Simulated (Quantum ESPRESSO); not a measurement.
# NbRh (P4/mmm) in Quantum ESPRESSO: notebook, part 2 of 2

Quantum ESPRESSO 7.5.

## 3. Single point, LDA, 14.46 Å³/atom

Contents of pw.in:

```
&CONTROL
  calculation = 'scf'
  prefix = 'pwscf'
  outdir = './tmp'
  pseudo_dir = './pseudo'
  tprnfor = .true.
  tstress = .true.
  disk_io = 'nowf'
/
&SYSTEM
  ibrav = 0
  nat = 2
  ntyp = 2
  ecutwfc = 45
  ecutrho = 360
  nbnd = 21
  occupations = 'smearing'
  smearing = 'fd'
  degauss = 0.00367493
/
&ELECTRONS
  conv_thr = 4d-10
  electron_maxstep = 120
  mixing_beta = 0.5
/
ATOMIC_SPECIES
Rh   102.9055 rh_lda_v1.4.uspp.F.UPF
Nb    92.9064 nb_lda_v1.uspp.F.UPF
CELL_PARAMETERS angstrom
   2.7839837210    0.0000000000    0.0000000000
   0.0000000000    2.7839837210    0.0000000000
   0.0000000000    0.0000000000    3.7312434881
ATOMIC_POSITIONS crystal
Rh     0.5000000000    0.5000000000    0.5000000000
Nb     0.0000000000    0.0000000000    0.0000000000
K_POINTS automatic
9 9 7 0 0 0
```

Potentials or basis: GBRV 1.5 LDA.

Launch:

```sh
$ OMP_NUM_THREADS=1 mpirun -n 2 pw.x -nk 2 -in pw.in > pw.out
```

pw.out:

```text
This program is part of the open-source Quantum ESPRESSO suite
     for quantum simulation of materials; please cite
         "P. Giannozzi et al., J. Phys.:Condens. Matter 21 395502 (2009);
         "P. Giannozzi et al., J. Phys.:Condens. Matter 29 465901 (2017);
         "P. Giannozzi et al., J. Chem. Phys. 152 154105 (2020);
     in publications or presentations arising from this work. More details at

     Message from routine setup:
     using ibrav=0 with symmetry is DISCOURAGED, use correct ibrav instead

     K-points division:     npool     =       2
     Subspace diagonalization in iterative solution of the eigenvalue problem:
     a serial algorithm will be used

     G-vector sticks info
     --------------------
     sticks:   dense  smooth     PW     G-vecs:    dense   smooth      PW
     Sum         793     401    121                22547     7975    1417

     Using Slab Decomposition

     bravais-lattice index     =            0
     lattice parameter (alat)  =       5.2610  a.u.
     unit-cell volume          =     195.1567 (a.u.)^3
     number of atoms/cell      =            2
     number of atomic types    =            2
     number of electrons       =        28.00
     number of Kohn-Sham states=           21
     kinetic-energy cutoff     =      45.0000  Ry
     charge density cutoff     =     360.0000  Ry
     scf convergence threshold =      4.0E-10
     mixing beta               =       0.5000
     number of iterations used =            8  plain     mixing
     Exchange-correlation= SLA  PZ   NOGX NOGC
                           (   1   1   0   0   0   0   0)

     celldm(1)=   5.260967  celldm(2)=   0.000000  celldm(3)=   0.000000
     celldm(4)=   0.000000  celldm(5)=   0.000000  celldm(6)=   0.000000

     crystal axes: (cart. coord. in units of alat)
               a(1) = (   1.000000   0.000000   0.000000 )
               a(2) = (   0.000000   1.000000   0.000000 )
               a(3) = (   0.000000   0.000000   1.340253 )

     reciprocal axes: (cart. coord. in units 2 pi/alat)
               b(1) = (  1.000000  0.000000  0.000000 )
               b(2) = (  0.000000  1.000000  0.000000 )
               b(3) = (  0.000000  0.000000  0.746128 )

     PseudoPot. # 1 for Rh read from file:
     rh_lda_v1.4.uspp.F.UPF
     Pseudo is Ultrasoft + core correction, Zval = 15.0
     Generated by new atomic code, or converted to UPF format
     Using radial grid of  969 points,  7 beta functions with:
                l(1) =   0
                l(2) =   0
                l(3) =   1
                l(4) =   1
                l(5) =   2
                l(6) =   2
                l(7) =   2
     Q(r) pseudized with  8 coefficients,  rinner =    1.200   1.200   1.200
                                                       1.200   1.200

     PseudoPot. # 2 for Nb read from file:
     nb_lda_v1.uspp.F.UPF
     Pseudo is Ultrasoft + core correction, Zval = 13.0
     Generated by new atomic code, or converted to UPF format
     Using radial grid of  887 points,  6 beta functions with:
                l(1) =   0
                l(2) =   0
                l(3) =   1
                l(4) =   1
                l(5) =   2
                l(6) =   2
     Q(r) pseudized with  6 coefficients,  rinner =    1.000   1.000   1.000
                                                       1.000   1.000

     atomic species   valence    mass     pseudopotential
     Rh               15.00   102.90550     Rh( 1.00)
     Nb               13.00    92.90640     Nb( 1.00)

     16 Sym. Ops., with inversion, found

   Cartesian axes

     site n.     atom                  positions (alat units)
         1        Rh     tau(   1) = (   0.5000000   0.5000000   0.6701267  )
         2        Nb     tau(   2) = (   0.0000000   0.0000000   0.0000000  )

     number of k points=    60  Fermi-Dirac smearing, width (Ry)=  0.0037
                       cart. coord. in units 2pi/alat
        k(    1) = (   0.0000000   0.0000000   0.0000000), wk =   0.0035273
        k(    2) = (   0.0000000   0.0000000   0.1065897), wk =   0.0070547
        k(    3) = (   0.0000000   0.0000000   0.2131793), wk =   0.0070547
        k(    4) = (   0.0000000   0.0000000   0.3197690), wk =   0.0070547
        k(    5) = (   0.0000000   0.1111111   0.0000000), wk =   0.0141093
        k(    6) = (   0.0000000   0.1111111   0.1065897), wk =   0.0282187
[... 52 lines left out ...]
        k(   59) = (   0.4444444   0.4444444   0.2131793), wk =   0.0282187
        k(   60) = (   0.4444444   0.4444444   0.3197690), wk =   0.0282187

     Dense  grid:    22547 G-vectors     FFT dimensions: (  32,  32,  45)

     Smooth grid:     7975 G-vectors     FFT dimensions: (  24,  24,  32)

     Initial potential from superposition of free atoms

     starting charge      27.4978, renormalised to      28.0000

     negative rho (up, down):  5.177E-02 0.000E+00
     Starting wfcs are   25 randomized atomic wfcs

     Self-consistent Calculation

     iteration #  1     ecut=    45.00 Ry     beta= 0.50
     Davidson diagonalization with overlap
     ethr =  1.00E-02,  avg # of iterations =  4.0

     negative rho (up, down):  5.340E-02 0.000E+00

     total energy              =    -289.42304453 Ry
     estimated scf accuracy    <       0.41100083 Ry

     iteration #  2     ecut=    45.00 Ry     beta= 0.50
     Davidson diagonalization with overlap
     ethr =  1.47E-03,  avg # of iterations =  2.0

     negative rho (up, down):  5.383E-02 0.000E+00

     total energy              =    -289.49274396 Ry
     estimated scf accuracy    <       0.01727113 Ry

     iteration #  3     ecut=    45.00 Ry     beta= 0.50
     Davidson diagonalization with overlap
     ethr =  6.17E-05,  avg # of iterations =  3.9

     negative rho (up, down):  5.408E-02 0.000E+00

     total energy              =    -289.48961610 Ry
     estimated scf accuracy    <       0.08657486 Ry

     iteration #  4     ecut=    45.00 Ry     beta= 0.50
     Davidson diagonalization with overlap
     ethr =  6.17E-05,  avg # of iterations =  2.1
[... 37 lines left out ...]
     negative rho (up, down):  5.443E-02 0.000E+00

     total energy              =    -289.50005862 Ry
     estimated scf accuracy    <          3.3E-09 Ry

     iteration #  9     ecut=    45.00 Ry     beta= 0.50
     Davidson diagonalization with overlap
     ethr =  1.20E-11,  avg # of iterations =  2.2

     negative rho (up, down):  5.443E-02 0.000E+00

     total energy              =    -289.50005862 Ry
     estimated scf accuracy    <          4.7E-10 Ry

     iteration # 10     ecut=    45.00 Ry     beta= 0.50
     Davidson diagonalization with overlap
     ethr =  1.67E-12,  avg # of iterations =  2.0

     negative rho (up, down):  5.443E-02 0.000E+00

     End of self-consistent calculation

          k = 0.0000 0.0000 0.0000 (  1015 PWs)   bands (ev):

   -33.0374 -24.9228 -24.6838 -24.6838  -9.1780  -8.5585  -8.5585  14.1939
    15.5835  16.0755  19.1020  19.1020  20.5388  20.8447  22.8908  26.1291
    26.1291  26.3447  26.4017  34.0922  34.0922

          k = 0.0000 0.0000 0.1066 (  1007 PWs)   bands (ev):

   -33.0388 -24.9187 -24.6834 -24.6834  -9.2048  -8.5606  -8.5606  14.5163
    15.7849  16.2031  19.2239  19.2239  20.2709  20.8785  22.5410  25.5969
    25.5969  25.6453  26.2672  34.9688  34.9689

          k = 0.0000 0.0000 0.2132 (   991 PWs)   bands (ev):

   -33.0420 -24.9096 -24.6826 -24.6826  -9.2645  -8.5652  -8.5652  15.3820
    16.3161  16.5530  19.5443  19.5443  19.6253  20.9574  21.5379  24.1739
    24.5428  24.5428  26.0916  37.0351  37.0351

          k = 0.0000 0.0000 0.3198 (   983 PWs)   bands (ev):

   -33.0446 -24.9023 -24.6819 -24.6819  -9.3119  -8.5689  -8.5689  16.3104
    16.9533  16.9612  18.9967  19.8756  19.8756  20.3070  21.0239  23.1121
    23.7370  23.7370  25.9493  37.9147  38.6790

          k = 0.0000 0.1111 0.0000 (  1003 PWs)   bands (ev):

   -33.0211 -24.9182 -24.7164 -24.6807  -9.1679  -8.7125  -8.5466  14.5354
    15.8152  16.3303  18.9477  19.2019  20.6766  20.7265  22.8815  24.0269
    25.7429  25.9742  28.7278  32.9745  35.0112
[... 309 lines left out ...]
   -32.7560 -24.9345 -24.9339 -24.8550  -9.5556  -9.5496  -8.9411  15.6676
    15.8305  16.2792  16.3448  21.7628  22.9353  24.6499  25.2656  25.3142
    25.6543  25.7465  28.2275  33.6120  34.5457

          k = 0.4444 0.4444 0.1066 (   977 PWs)   bands (ev):

   -32.7552 -24.9336 -24.9334 -24.8572  -9.5602  -9.5552  -8.9565  15.9147
    16.0378  16.4847  16.5824  21.6553  22.5836  22.9105  23.6168  25.4743
    26.9988  27.2842  28.7835  32.4538  34.6171

          k = 0.4444 0.4444 0.2132 (   987 PWs)   bands (ev):

   -32.7534 -24.9321 -24.9318 -24.8621  -9.5703  -9.5679  -8.9907  16.5323
    16.6535  17.0800  17.2342  20.9556  21.0524  21.6298  22.4861  25.0393
    27.4366  29.3827  30.5698  31.3067  33.7928

          k = 0.4444 0.4444 0.3198 (   986 PWs)   bands (ev):

   -32.7519 -24.9311 -24.9303 -24.8660  -9.5784  -9.5779  -9.0181  17.1190
    17.5238  17.9432  18.0747  19.5899  19.6968  20.4748  22.2505  24.5691
    27.5228  30.5492  31.3591  32.5541  32.7140

     the Fermi energy is    21.5743 ev

!    total energy              =    -289.50005862 Ry
     estimated scf accuracy    <          4.2E-12 Ry
     smearing contrib. (-TS)   =      -0.00083508 Ry
     internal energy E=F+TS    =    -289.49922354 Ry

     The total energy is F=E-TS. E is the sum of the following terms:
     one-electron contribution =     -33.71934469 Ry
     hartree contribution      =      39.13833662 Ry
     xc contribution           =     -48.35566860 Ry
     ewald contribution        =    -246.56254687 Ry

     convergence has been achieved in  10 iterations

     negative rho (up, down):  5.443E-02 0.000E+00

     Forces acting on atoms (cartesian axes, Ry/au):

     atom    1 type  1   force =     0.00000000    0.00000000    0.00000000
     atom    2 type  2   force =     0.00000000    0.00000000    0.00000000

     Total force =     0.000000     Total SCF correction =     0.000000

     Computing stress (Cartesian axis) and pressure

     negative rho (up, down):  5.443E-02 0.000E+00
          total   stress  (Ry/bohr**3)                   (kbar)     P=      104.50
   0.00058697   0.00000000   0.00000000           86.35        0.00        0.00
   0.00000000   0.00058697   0.00000000            0.00       86.35        0.00
   0.00000000   0.00000000   0.00095724            0.00        0.00      140.81

=------------------------------------------------------------------------------=
   JOB DONE.
=------------------------------------------------------------------------------=
```

Results:

- Free energy: -3938.8490 eV
- Pressure: 10.5 GPa
- Band gap on the k mesh: none (metal or under the smearing width)

## 4. Single point, LDA, 14.77 Å³/atom

Changes to pw.in since step 3:

```diff
@@ -29,5 +29,5 @@
 CELL_PARAMETERS angstrom
-   2.7839837210    0.0000000000    0.0000000000
-   0.0000000000    2.7839837210    0.0000000000
-   0.0000000000    0.0000000000    3.7312434881
+   2.8035898861    0.0000000000    0.0000000000
+   0.0000000000    2.8035898861    0.0000000000
+   0.0000000000    0.0000000000    3.7575207164
 ATOMIC_POSITIONS crystal
```

Launch:

```sh
$ OMP_NUM_THREADS=1 mpirun -n 2 pw.x -nk 2 -in pw.in > pw.out
```

Hardware: 2 MPI ranks of Arm Neoverse V2, shared host.

Results (log left out):

* Free energy: -3938.8780 eV
* Pressure: 4.3 GPa
* Band gap on the k mesh: none (metal or under the smearing width)

## 5. Single point, LDA, 15.07 Å³/atom

Changes to pw.in since step 4:

```diff
@@ -29,5 +29,5 @@
 CELL_PARAMETERS angstrom
-   2.8035898861    0.0000000000    0.0000000000
-   0.0000000000    2.8035898861    0.0000000000
-   0.0000000000    0.0000000000    3.7575207164
+   2.8229255998    0.0000000000    0.0000000000
+   0.0000000000    2.8229255998    0.0000000000
+   0.0000000000    0.0000000000    3.7834354713
 ATOMIC_POSITIONS crystal
```

Launch:

```sh
$ OMP_NUM_THREADS=1 mpirun -n 2 pw.x -nk 2 -in pw.in > pw.out
```

Hardware: 2 MPI ranks of Arm Neoverse V2, shared host.

Results (log left out):

| Quantity | Value |
| --- | --- |
| Free energy | -3938.8848 eV |
| Pressure | -1.2 GPa |
| Band gap on the k mesh | none (metal or under the smearing width) |

## 6. Single point, LDA, 15.38 Å³/atom

Changes to pw.in since step 5:

```diff
@@ -29,5 +29,5 @@
 CELL_PARAMETERS angstrom
-   2.8229255998    0.0000000000    0.0000000000
-   0.0000000000    2.8229255998    0.0000000000
-   0.0000000000    0.0000000000    3.7834354713
+   2.8420000000    0.0000000000    0.0000000000
+   0.0000000000    2.8420000000    0.0000000000
+   0.0000000000    0.0000000000    3.8090000000
 ATOMIC_POSITIONS crystal
```

Potentials or basis: GBRV 1.5 LDA.

Launch:

```sh
$ OMP_NUM_THREADS=1 mpirun -n 2 pw.x -nk 2 -in pw.in > pw.out
```

It converged, with:

```
Free energy            : -3938.8717 eV
Pressure               : -6.1 GPa
Band gap on the k mesh : none (metal or under the smearing width)
```

## 7. Single point, LDA, 15.69 Å³/atom

Changes to pw.in since step 6:

```diff
@@ -29,5 +29,5 @@
 CELL_PARAMETERS angstrom
-   2.8420000000    0.0000000000    0.0000000000
-   0.0000000000    2.8420000000    0.0000000000
-   0.0000000000    0.0000000000    3.8090000000
+   2.8608217406    0.0000000000    0.0000000000
+   0.0000000000    2.8608217406    0.0000000000
+   0.0000000000    0.0000000000    3.8342259007
 ATOMIC_POSITIONS crystal
```

Launch:

```sh
$ OMP_NUM_THREADS=1 mpirun -n 2 pw.x -nk 2 -in pw.in > pw.out
```

Results (log left out):

```yaml
Free_energy: -3938.8406 eV
Pressure: -10.4 GPa
Band_gap_on_the_k_mesh: none (metal or under the smearing width)
```

## 8. Single point, LDA, 16.00 Å³/atom

Changes to pw.in since step 7:

```diff
@@ -29,5 +29,5 @@
 CELL_PARAMETERS angstrom
-   2.8608217406    0.0000000000    0.0000000000
-   0.0000000000    2.8608217406    0.0000000000
-   0.0000000000    0.0000000000    3.8342259007
+   2.8793990257    0.0000000000    0.0000000000
+   0.0000000000    2.8793990257    0.0000000000
+   0.0000000000    0.0000000000    3.8591241692
 ATOMIC_POSITIONS crystal
```

Launch:

```sh
$ OMP_NUM_THREADS=1 mpirun -n 2 pw.x -nk 2 -in pw.in > pw.out
```

It converged, with:

```
Free energy            : -3938.7938 eV
Pressure               : -14.4 GPa
Band gap on the k mesh : none (metal or under the smearing width)
```

## 9. Single point, LDA, 16.31 Å³/atom

Changes to pw.in since step 8:

```diff
@@ -29,5 +29,5 @@
 CELL_PARAMETERS angstrom
-   2.8793990257    0.0000000000    0.0000000000
-   0.0000000000    2.8793990257    0.0000000000
-   0.0000000000    0.0000000000    3.8591241692
+   2.8977396413    0.0000000000    0.0000000000
+   0.0000000000    2.8977396413    0.0000000000
+   0.0000000000    0.0000000000    3.8837052406
 ATOMIC_POSITIONS crystal
```

Potentials or basis: GBRV 1.5 LDA.

Launch:

```sh
$ OMP_NUM_THREADS=1 mpirun -n 2 pw.x -nk 2 -in pw.in > pw.out
```

It converged, with:

- Free energy: -3938.7325 eV
- Pressure: -17.9 GPa
- Band gap on the k mesh: none (metal or under the smearing width)

## 10. Equation of state, LDA

This step only gathers the single runs of the series.

What came out:

| Quantity | Value |
| --- | --- |
| Equilibrium volume | 15.02 Å³/atom |
| Bulk modulus at fixed shape and positions | 258 GPa |
| Pressure derivative of the bulk modulus | 4.5 |

Energy against volume, from the lowest point:
```csv
volume (Å³/atom),energy (meV/atom)
14.460,17.93
14.767,3.39
15.075,0.00
15.383,6.56
15.690,22.09
15.998,45.53
16.306,76.14
```

Caveat: the cell was scaled at fixed shape and fractional positions, which overstates the stiffness of a crystal with free parameters, most of all of layers and chains.
